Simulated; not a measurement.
The system is ZrO2.

```
CELL_PARAMETERS angstrom
5.42060 0.00000 0.00000
-1.93807 5.06841 0.00000
-1.70992 -2.48582 4.88659
ATOMIC_POSITIONS crystal
Zr 0.50000 0.00000 0.00000
Zr 0.68254 0.81711 0.49966
Zr 0.31746 0.18289 0.50034
O 0.32644 0.82661 0.23045
O 0.87397 0.03165 0.28554
O 0.46460 0.62533 0.71211
O 0.12603 0.96835 0.71446
O 0.53540 0.37467 0.28789
O 0.67356 0.17339 0.76955
```

The cell comes from a database or a generator and needn't be the stable form of this composition.

Base run:

| Property | Result |
| --- | --- |
| Program | unnamed code |
| Functional | HSE06 |
| Potentials or basis | built-in PAW |
| Cutoff | 420 eV |
| Density cutoff | 1680 eV |
| k mesh | 4 × 4 × 4 |
| Occupations | fixed |
| Spin | no spin polarisation |

Its results: band gap on the k mesh 5.66 eV, indirect (least direct gap 6.09 eV); largest force 0.267 eV/Å.

**Question.** The run is repeated on the same cell with these changes: functional from HSE06 to PBE0; level from hse06 to pbe0. What comes out?

**Answer.** Band gap on the k mesh 6.43 eV, indirect (least direct gap 6.86 eV); largest force 0.261 eV/Å.

Caveats: the PAW data sets come from PBE, with cores solved anew for the run's functional, which leaves a small shift of forces and pressure.

Not every run made on this cell is shown here.

Wall times with 9 atoms in the input: PBE0 band structure, 49 s; HSE06 band structure, 55 s. They ran on one NVIDIA H100 GPU, with 2 threads of AMD EPYC 7R13 (Zen 3). This isn't a like-for-like benchmark. The hosts were shared, and the program was a development build.
